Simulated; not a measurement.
**Stress against strain in TlI**

```
CELL_PARAMETERS angstrom
4.19800 0.00000 0.00000
0.00000 4.19800 0.00000
0.00000 0.00000 4.19800
ATOMIC_POSITIONS crystal
Tl 0.00000 0.00000 0.00000
I 0.50000 0.50000 0.50000
```

Atoms are numbered in the order listed.

The cell is COD entry 9008795, as deposited and not checked against the literature; nothing was relaxed.

Spin–orbit coupling is left out, though it moves levels of the heavy atoms by tenths of an eV or more.

Computed with DFT, LDA, all-electron LAPW, scalar-relativistic.

Numerical set-up: a Γ-centred 6×6×6 k mesh, Fermi–Dirac smearing of 0.03 eV, basis error target 0.5 meV/atom, no spin polarisation.

The strain is applied along the Cartesian axes of the cell as listed (the other components stay zero). Fractional coordinates are held (clamped ions).

σ is the change of stress from the unstrained cell, whose pressure is -2.13 GPa (positive in compression); in σ tension is positive, so slopes are stress–strain coefficients at that pressure.

Only quantities that a quadratic follows smoothly over the whole series are listed; rougher ones are left out.

```tsv
εxx = εyy	σzz (GPa)	σxx (GPa)
-0.0200	-0.42	-0.92
-0.0100	-0.19	-0.43
0.0000	0.00	0.00
0.0200	0.27	0.73
```

(1) Fit the series and read off the stiffness at zero strain.

(2) One run, at εxx = εyy = 0.0100, is withheld. Predict its row.

Results:

(1) Least-squares fits y = p0 + p1 x + p2 x² to the rows give σzz (GPa): p1 = 17.2, p2 = -190; σxx (GPa): p1 = 41.2, p2 = -240. So 2 C12 = 17 GPa and C11 + C12 = 41 GPa.

(2) The fits give 0.15, 0.39; the run gave 0.15, 0.39.

Time and hardware: 5 timed runs behind this (inputs of 2 atoms) took 12 to 29 s of wall time each (median 13 s), on one thread of Arm Neoverse V2 or Intel Xeon Platinum 8488C (Sapphire Rapids). Launch command: `dft run input.yaml --threads 1 --pin off --max-ram 3072MiB --backend cpu --events-out ev --progress --plain --runs-dir out`. The hosts were shared, and the program was a development build.
